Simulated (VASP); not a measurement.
Wanted: the native input for a VASP 6.6.1 run.

| Property | Result |
| --- | --- |
| Task | relaxation of cell and atoms |
| Functional | optPBE-vdW |
| Potentials or basis | VASP PAW PBE potentials, release 64 (Ni, Ca_sv) |
| Cutoff | 600 eV |
| k mesh | 7 × 7 × 7 |
| Occupations | fermi-dirac, width 0.05 eV |
| Spin | collinear spin, ferromagnetic start |
| Starting moments | [1.0, 1.0, 1.0, 1.0, 0.0, 0.0] μB |
| Further INCAR settings | ALGO = Fast; EDIFF = 1e-06; IBRION = 2; EDIFFG = -0.02; NSW = 60; ISIF = 3 |

The structure of CaNi2 lies in POSCAR:

```
CaNi2
1.0
    0.0000000000      3.5626648874      3.5626648874
    3.5626648874      0.0000000000      3.5626648874
    3.5626648874      3.5626648874      0.0000000000
Ni Ca
4 2
Direct
    0.1250000000      0.1250000000      0.6250000000
    0.1250000000      0.6250000000      0.1250000000
    0.6250000000      0.1250000000      0.1250000000
    0.1250000000      0.1250000000      0.1250000000
    0.7500000000      0.7500000000      0.7500000000
    0.5000000000      0.5000000000      0.5000000000
```

The cell is a database's computed one.

These files were run (other wordings do the same):

INCAR

```
SYSTEM = CaNi2
  PREC = Accurate
  ENCUT = 600
  EDIFF = 1E-6
  ISMEAR = -1
  SIGMA = 0.05
  LREAL = .False.
  LASPH = .True.
  NELM = 150
  ALGO = Fast
  ISIF = 3
  LWAVE = .False.
  LCHARG = .False.
  ISPIN = 2
  MAGMOM = 1 1 1 1 0 0
  LORBIT = 11
  LMAXMIX = 4
  GGA = OR
  LUSE_VDW = .True.
  AGGAC = 0.0
  IBRION = 2
  NSW = 60
  EDIFFG = -0.02
```

KPOINTS

```
regular mesh
0
Gamma
  7 7 7
  0 0 0
```

Potentials or basis: VASP PAW PBE potentials, release 64 (Ni, Ca_sv).

Launch:

```console
$ cat potpaw_PBE.64/Ni/POTCAR potpaw_PBE.64/Ca_sv/POTCAR > POTCAR
$ mpirun -np 1 vasp_std > vasp.out
```

Results of the run:

```json
{
  "Relaxed volume": "15.62 Å³/atom",
  "Relaxed cell": "a = 5.098 Å, b = 5.098 Å, c = 5.098 Å, α = 60.00°, β = 60.00°, γ = 60.00°",
  "Space group after relaxing (to 0.05 Å)": "Fd-3m (No. 227)",
  "Energy gained by relaxing": "5.7 meV/atom",
  "Ionic steps": "3",
  "Pressure after relaxing": "0.0 GPa",
  "Band gap on the k mesh": "none (metal or under the smearing width)",
  "Net moment": "0.00 μB per cell",
  "Valence electrons inside the program's atomic spheres": "Ni 9.24; Ca 8.27"
}
```

Caveat: the PAW data sets were made with another functional, which shifts forces and pressure a little.

Run time: 20 min on 1 thread of Intel(R) Xeon(R) Platinum 8488C (Sapphire Rapids), with other jobs on the host, peak memory 0.71 GiB.
